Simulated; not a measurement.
**How much do the gradients of LaTiNbO₆ depend on the method?**

Cell: a Materials Project structure (computed, not necessarily an observed phase), atoms as given.

Space group C2 (No. 5); a = 11.2776, b = 8.9472, c = 5.3219 Å, β = 115.17°.

| site | Wyckoff | site symmetry | x | y | z |
| --- | --- | --- | --- | --- | --- |
| La1 | 2b | 2 | 0.5000 | 0.6891 | 0.5000 |
| La2 | 2a | 2 | 0.5000 | 0.3116 | 0.0000 |
| Ti | 4c | 1 | 0.2662 | 0.9173 | 0.7999 |
| Nb | 4c | 1 | 0.7305 | 0.0810 | 0.6958 |
| O7 | 4c | 1 | 0.1400 | 0.0386 | 0.9010 |
| O9 | 4c | 1 | 0.8601 | 0.9600 | 0.5955 |
| O11 | 4c | 1 | 0.3608 | 0.9169 | 0.2097 |
| O13 | 4c | 1 | 0.6396 | 0.0804 | 0.2825 |
| O15 | 4c | 1 | 0.6441 | 0.7592 | 0.2784 |
| O17 | 4c | 1 | 0.3584 | 0.2463 | 0.2222 |

One atom of each set is listed; the run and its k-mesh use a cell of 18 atoms with edges of 7.20, 7.20, 5.32 Å.

First run. All values are calculated (DFT, PBE, plane waves and PAW, scalar-relativistic, 420 eV cutoff, Γ-centred 4×4×5 k-points, Fermi–Dirac smearing 0.02 eV), not measured.

```csv
site,V_zz (10²¹ V/m²),η
La1,-5.40,0.39
La2,-8.29,0.21
Ti,-2.59,0.57
Nb,4.88,0.84
O7,1.07,0.58
O9,-0.71,0.71
O11,1.75,0.42
O13,1.84,0.29
O15,1.25,0.21
O17,1.39,0.98
```

Second run. The same atoms and settings, except that the functional is r2SCAN and the cutoff is 500 eV.

**Question.** Given the first result, estimate the second.

**Answer.** 

```csv
site,V_zz,η,change of V_zz
La1,-5.55,0.42,-0.15
La2,-8.47,0.23,-0.18
Ti,-2.56,0.57,+0.03
Nb,4.92,0.83,+0.04
O7,1.04,0.71,-0.03
O9,-0.64,0.98,+0.07
O11,1.63,0.31,-0.12
O13,1.73,0.14,-0.11
O15,1.17,0.36,-0.08
O17,1.32,0.97,-0.07
```

The largest change of V_zz is on La2, from -8.29 to -8.47. In per cent, |V_zz| changes by +2 to +3 on La, -1 on Ti, +1 on Nb, -10 to -3 on O (all sites that start above 0.5). Where |V_zz| stays above 0.1, η moves most on O9, from 0.71 to 0.98.

Without spin–orbit coupling (the program notes it for La and Nb) the gradients can shift by some per cent, and by up to a factor of two, as the program warns.
For the first run: The largest force is 0.6 eV/Å, so the atoms aren't at the calculated equilibrium and relaxing them would move these values.
For the second run: At this cell the r2SCAN pressure is -6 GPa, so with r2SCAN the cell would shrink if it were relaxed. The entry's cell may itself be off. The largest force is 0.8 eV/Å, so the atoms aren't at the calculated equilibrium and relaxing them would move these values.

Of two timed runs behind this (inputs of 18 atoms), the shorter took 83 s of wall time and the longer 2.9 min, on one thread of Arm Neoverse V2. Launch command: `dft run input.yaml --threads 1 --pin off --max-ram 2560MiB --backend cpu --events-out ev --progress --plain --runs-dir out`. The hosts were shared with other jobs. The program was a development build.
